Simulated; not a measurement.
# Two runs on LaSb

The cell is COD entry 1537613, as deposited and not checked against the literature; nothing was relaxed. The listed cell was then made from it by scaling, straining or moving an atom.

First run: DFT, PBE, all-electron PAW with datasets made for the crystal, scalar-relativistic.

Command: `dft run input.yaml --threads 1 --pin off --max-ram 2048MiB --backend cpu --events-out ev --progress --plain --runs-dir out` The run took 24 s on 1 thread of Arm Neoverse V2 (shared host), peak memory 0.65 GiB.

```yaml
crystal:
  lattice:
    - [0.0, 3.2288956822, 3.27745]
    - [3.2288956822, 0.0, 3.27745]
    - [3.2288956822, 3.2288956822, 0.0]
  atoms:
    - { symbol: La, position: [0.0, 0.0, 0.0] }
    - { symbol: Sb, position: [0.5, 0.5, 0.5] }
kpoints:
  mp_grid: { grid: [10, 10, 10] }
scf:
  occupations: { method: fermi_dirac, width: 0.05 }
hamiltonian:
  xc: pbe
  pseudopotentials: { kind: all_electron, datasets: crystal }
output:
  forces: true
  stress: true
  eigenvalues: true
  efg: { contact_densities: true }
```

Result: converged; pressure 1.55 GPa; no gap on the k mesh; 9 SCF iterations.

Spin–orbit coupling is left out, though it moves levels of the heavy atoms by tenths of an eV or more.

The input is then changed:

```diff
@@ -10,5 +10,5 @@
   mp_grid: { grid: [10, 10, 10] }
 scf:
-  occupations: { method: fermi_dirac, width: 0.05 }
+  occupations: { method: fermi_dirac, width: 0.2 }
 hamiltonian:
   xc: pbe
@@ -19,3 +19,5 @@
   eigenvalues: true
   efg: { contact_densities: true }
+basis:
+  xc_grid: 2
```

Predict the outcome of the changed run.

It converged; energy at zero smearing +5.2 meV/atom from the first run; pressure 1.51 GPa; no gap on the k mesh; 9 SCF iterations.

The results part of its log:

```
SCF 1 converged in 9 iterations: F = -407478.961375 eV  dr2 = 3.78e-8
  Residual-converged pass: ⟨swp⟩=4.7  Hψ=6432  notcnv=0  reapply=1  max |occ|·‖R‖ = 1.1e-5 eV (tolerance 5.3e-6 eV)  dr2=4.17e-8  dr2_onsite=9.80e-9  max |Δocc| = 3.0e-5
  greatest PAW one-centre occupation: 0.995 electrons in one spin orbital (limit 2), on the Sb atom at site 1 (counted from 0), in its partial waves of l = 2
SCF converged after 9 iterations
Free energy (F): -407478.961375 eV
Harris-Foulkes:  -407478.961375 eV  (|F-HF|=2.72e-8)
Internal energy: -407478.887842 eV  (E = F + TS)
E sigma→0 (E₀):  -407478.924609 eV
Entropy (-TS):   -0.073533 eV (-36.767 meV/atom)
Past the cutoff: the bands carry plane waves up to 1.75 times it, of which those up to 1.5 times it add -0.000160 eV an atom, each by itself; the spheres take 0.000276 eV an atom off the energy for waves past 1.75 times it
By the cutoff:   a pressure is off by up to 0.006 GPa (1.2 times the spheres' own share and the shells' term, over an atom's volume, and 0.004 GPa: a bound that held against runs at twice the plane waves)
Past the cutoffs: a stress includes 0.0004 GPa for waves and charges beyond them, in addition to the slope of what the spheres take
In the spheres:  the bands' charges fall short by 2.1e-6 e at most (sound up to 1e-3)
Fermi energy:    12.546071 eV
--- Per-component energies (eV) ---
  The terms above E_closure are by the made datasets' own strengths, without shells solved beside the bands.
--- Forces (eV/Å), atoms counted from 1 ---
  atom   1  La    -0.00000000     0.00000000     0.00000000
  atom   2  Sb     0.00000000    -0.00000000    -0.00000000
  max |Σ_I F_I| component: 1.89e-29 eV/Å
--- Stress (GPa, compression-positive) ---
        2.114949       0.000000       0.000000
        0.000000       2.114949       0.000000
        0.000000       0.000000       0.298287
  P = ⅓ Tr σ = 1.5094 GPa (15.094 kbar)
--- PAW observables at the nuclei: V_zz in 10²¹ V/m², potentials from the cell's mean, atoms counted from 1 ---
  atom   1  La V_zz =    +1.895156   η = 0.0000   by run symmetry: allowed
            electrostatic potential = -9874.890063 V   contact ρ = 2246641.122025 e/Å³
  atom   2  Sb V_zz =    +1.635764   η = 0.0000   by run symmetry: allowed
            electrostatic potential = -8411.176815 V   contact ρ = 1349946.184222 e/Å³
--- Band table (eV; the first three rows and the last of 102) ---
  k-point 0: bands = ["-20.0445", "-15.2285", "-15.2273", "-15.2002", "-15.2002", "-15.1993", "-3.6683", "-3.6683", "-3.6639", "3.4984", "12.6256", "12.6650", "12.6650", "13.6764", "13.7792", "13.7792", "14.3885", "14.4092", "14.4732"]
  k-point 1: bands = ["-20.0427", "-15.2287", "-15.2275", "-15.2001", "-15.2000", "-15.1992", "-3.7022", "-3.6683", "-3.6661", "3.6062", "12.1058", "12.3012", "12.3283", "13.7700", "13.8526", "13.8924", "14.5100", "14.5228", "14.5763"]
  k-point 2: bands = ["-20.0381", "-15.2292", "-15.2279", "-15.1999", "-15.1997", "-15.1988", "-3.7913", "-3.6688", "-3.6683", "3.9001", "11.1153", "11.7197", "11.7424", "13.8346", "14.0996", "14.1386", "14.6326", "14.6465", "14.6559"]
  k-point 101: bands = ["-20.0253", "-15.2272", "-15.2196", "-15.2002", "-15.1972", "-15.1972", "-3.9071", "-3.7621", "-3.7621", "4.0598", "10.8883", "12.2045", "12.2045", "12.2094", "14.5835", "14.6142", "14.6492", "14.6492", "14.7410"]
  guard bands above this table: 0 of the run's 19 bands, where the rule asks 2: the bands that hold charge and the lowest empty level above them stay in the table. A level can be missing at the table's top as with no guard band: raise scf.n_extra_bands
```
